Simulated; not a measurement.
**What a trial cell of Al3Pd2 relaxes into**

These are results of an electronic-structure code, DFT PBE, scalar-relativistic, plane waves, PAW, not measurements. Cutoff 420 eV, Gaussian smearing, Γ-centred meshes. Cell and atoms relax first on a coarse mesh and then on a finer one. In between, the cell is made exact in the group found at 0.06 Å. In metals the finer mesh still leaves noise of several meV/atom or more. The steps can't lower the symmetry of their start. No spin polarisation in the relaxation; trial moments died out in a coarse test.

Recipe of this trial structure of Al3Pd2: random cell by space group and Wyckoff sites (Fmm2, No. 42). Lengths were set from tabulated atomic sizes, so they are only a guess.

Space group Fmm2 (No. 42). a = 6.124 Å, b = 9.792 Å, c = 5.888 Å, α = 90.00°, β = 90.00°, γ = 90.00°
```
atom  site  symmetry       x       y       z
  Al    8c       m..  0.0000  0.1744  0.8137
  Al    4a       mm2  0.0000  0.0000  0.6206
  Pd    8d       .m.  0.6797  0.0000  0.4885
```

The zero of energy is the elements' standard structures at the same level; no fitted shifts are applied.

**Question.** Where does the relaxation end?

**Answer.** The symmetry stays Fmm2 (No. 42). The volume per atom shrinks by 4.6 %, from 17.7 to 16.8 Å³. The shortest distance goes from 2.05 Å (Al–Al) to 2.44 Å (Al–Pd). The energy falls by about 1.8 eV/atom (the start's value is from the coarse mesh). The end is written in a standard setting, so origin, axes and order of atoms can differ from the start's. Conventional cell: a = 7.154 Å, b = 7.518 Å, c = 6.259 Å. Al on a site of symmetry m is surrounded by 3 Al at 2.57–2.67 Å, 4 Pd at 2.77–2.80 Å, 2 Pd at 3.02 Å and 2 Al at 3.31 Å; Al on a site of symmetry mm2 is surrounded by 4 Pd at 2.44–2.45 Å and 4 Al at 2.57–2.64 Å; around Pd lie 2 Al at 2.44–2.45 Å, 4 Al at 2.77–2.80 Å, 1 Pd at 2.79 Å and 2 Al at 3.02 Å.

```xyz
5
Lattice="0.0000 3.7589 3.1296 3.5771 0.0000 3.1296 3.5771 3.7589 0.0000" Properties=species:S:1:pos:R:3 pbc="T T T"
Al    3.5771    5.0934    4.3870
Al    3.5771    2.4244    4.3870
Al    3.5771    3.7589    2.1146
Pd    1.3972    3.7589    3.2404
Pd    5.7570    3.7589    3.2404
```

**Question.** Give its energy and gap.

**Answer.**

| Quantity | Value |
| --- | --- |
| Energy over the elements | −0.35 eV/atom |
| Gap on the 10×10×10 mesh of the 5-atom cell | 0 eV (a metal) |

The last run used Gaussian smearing of 0.10 eV. Symmetry constrained the relaxation, so the result can be a saddle point. In all, the 3 runs took 6.8 min on 1 thread of Arm Neoverse V1, on a shared host. Another cell of Al3Pd2 relaxed alike, in P-3m1 (a Materials Project cell), lies 0.41 eV/atom lower, so this cell isn't the stable form at this level.
